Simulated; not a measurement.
# How much do the gradients of ZnO with Te replacing O depend on the method?

Cell: a supercell of ZnO (wurtzite type, P6_3mc) built from an entry of the Crystallography Open Database (COD), with the ions relaxed around the defect (PBE).

```cif
data_structure
_symmetry_space_group_name_H-M 'P 1'
_symmetry_Int_Tables_number 1
_cell_length_a 6.4986
_cell_length_b 9.7479
_cell_length_c 10.4114
_cell_angle_alpha 90.000
_cell_angle_beta 90.000
_cell_angle_gamma 120.000
_cell_volume 571.18
loop_
_atom_site_label
_atom_site_type_symbol
_atom_site_fract_x
_atom_site_fract_y
_atom_site_fract_z
_atom_site_occupancy
Zn1 Zn 0.14659 0.24257 0.27185 1
Zn2 Zn 0.16092 0.22594 0.73384 1
Zn3 Zn 0.18013 0.56263 0.25112 1
Zn4 Zn 0.16963 0.55796 0.75770 1
Zn5 Zn 0.12319 0.83665 0.27158 1
Zn6 Zn 0.15832 0.87880 0.73210 1
Zn7 Zn 0.72065 0.24998 0.27011 1
Zn8 Zn 0.68017 0.22891 0.73440 1
Zn9 Zn 0.65098 0.54271 0.24756 1
Zn10 Zn 0.66664 0.55628 0.75803 1
Zn11 Zn 0.67417 0.89501 0.24324 1
Zn12 Zn 0.66697 0.88812 0.76056 1
Zn13 Zn 0.33282 0.11030 0.93441 1
Zn14 Zn 0.33309 0.10875 0.49561 1
Zn15 Zn 0.32866 0.43937 0.99817 1
Zn16 Zn 0.34023 0.45201 0.50582 1
Zn17 Zn 0.33063 0.78158 0.00079 1
Zn18 Zn 0.34394 0.77561 0.50391 1
Zn19 Zn 0.83833 0.11812 0.00015 1
Zn20 Zn 0.82473 0.10141 0.50240 1
Zn21 Zn 0.83182 0.44086 0.00031 1
Zn22 Zn 0.84208 0.45579 0.50468 1
Zn23 Zn 0.83977 0.77924 0.00251 1
Zn24 Zn 0.81771 0.77261 0.50265 1
Te25 Te 0.32692 0.10171 0.17379 1
O26 O 0.33390 0.11062 0.69133 1
O27 O 0.32629 0.44661 0.18801 1
O28 O 0.33841 0.45120 0.69274 1
O29 O 0.33977 0.77614 0.19013 1
O30 O 0.34178 0.77592 0.69121 1
O31 O 0.83598 0.11800 0.19103 1
O32 O 0.82572 0.10260 0.68901 1
O33 O 0.85201 0.45774 0.19068 1
O34 O 0.84134 0.45441 0.69200 1
O35 O 0.81291 0.76354 0.19190 1
O36 O 0.82062 0.77407 0.69036 1
O37 O 0.16442 0.22606 0.45776 1
O38 O 0.15858 0.22692 0.92271 1
O39 O 0.16931 0.55615 0.44057 1
O40 O 0.16858 0.55739 0.94509 1
O41 O 0.15898 0.87883 0.45746 1
O42 O 0.15562 0.87616 0.92167 1
O43 O 0.67736 0.22878 0.45658 1
O44 O 0.68275 0.22874 0.92349 1
O45 O 0.66457 0.55370 0.43804 1
O46 O 0.66546 0.55423 0.94598 1
O47 O 0.66668 0.88766 0.43436 1
O48 O 0.66985 0.89161 0.94875 1
```

Sites (sets of like atoms) are named by element and the number of their first atom in this list.

First run. The numbers come from a DFT calculation (PBE, plane waves and PAW, scalar-relativistic, 420 eV cutoff, Γ-centred 3×2×2 k-points, Fermi–Dirac smearing 0.01 eV).

```tsv
site	atom	V_zz (10²¹ V/m²)	η
Zn1	1	4.39	0.28
Zn5	5	5.51	0.21
Zn7	7	4.43	0.27
Zn11	11	-2.20	0.95
Zn19	19	-1.37	0.55
Te	25	5.91	0.54
O27	27	-2.34	0.78
O28	28	-0.88	0.53
O29	29	-3.25	0.95
O31	31	-5.16	0.78
O33	33	-1.97	0.83
O35	35	2.71	0.94
O37	37	-2.15	0.57
O38	38	-3.44	0.93
```

Second run. The same atoms and settings, except that the functional is r2SCAN and the cutoff is 500 eV.

Q: What does the second run give?

A: 

```csv
site,atom,V_zz,η,change of V_zz
Zn1,1,4.00,0.25,-0.39
Zn5,5,5.33,0.23,-0.18
Zn7,7,4.08,0.24,-0.35
Zn11,11,-2.34,0.93,-0.14
Zn19,19,-1.44,0.51,-0.07
Te,25,-8.32,0.89,–
O27,27,-2.48,0.74,-0.14
O28,28,-0.89,0.44,-0.01
O29,29,-3.40,0.90,-0.15
O31,31,-5.99,0.66,-0.83
O33,33,-2.04,0.80,-0.07
O35,35,2.72,0.99,+0.01
O37,37,-2.23,0.53,-0.08
O38,38,-3.53,0.89,-0.09
```

The largest change of V_zz along a kept axis is on O31, from -5.16 to -5.99. The whole tensor moves most on Te, by 4.11 along its most changed direction. In per cent, |V_zz| changes by -9 to +6 on Zn, 0 to +16 on O (all sites that start above 2, bar those whose gradient vanishes or changes sign or whose main axis turns by over 40°). On Te the largest principal value lies along another axis in the second run, so the two V_zz can't be compared directly. The table leaves out 34 of the 48 sites, with |V_zz| up to 5.95; their tensors move by 0.09 at most along any direction. The statements above cover all sites. The first run finds no gap above 0.1 eV, the second does.

The defect repeats with the cell of 48 atoms, so it feels its images: sites between two images don't show the values beside a lone defect, and zeros or small values of η there can come from the images' arrangement. O and Zn carry a gradient in the pure host already, so the values there aren't the defect's effect alone. Without spin–orbit coupling the gradients at and beside Te can be off by some per cent, at some sites by more.
For the first run: The run isn't spin-polarised, and a state with spin may lie lower. The defect cell has no gap above 0.1 eV on its mesh, so the values can hang on the smearing and the k-mesh. The cell keeps the host's lattice, where the PBE pressure is 10 GPa.
For the second run: With these PAW files V_zz is typically within 2 to 3 % of all-electron values, but misses above 10 % occur on Zn. With a gap of 0.3 eV on this mesh, small gradients can still move by 0.1 × 10²¹ V/m² or more as the k-mesh gets denser.

Time and hardware: of two timed runs behind this (inputs of 48 atoms), the shorter took 2.7 min of wall time and the longer 6.1 min, on 4 threads of Arm Neoverse V1. Launch command: `dft run input.yaml --threads 4 --pin off --max-ram 8192MiB --backend cpu --events-out ev --progress --plain --runs-dir out`. The machines were shared, so the times are rough. The program was a development build.
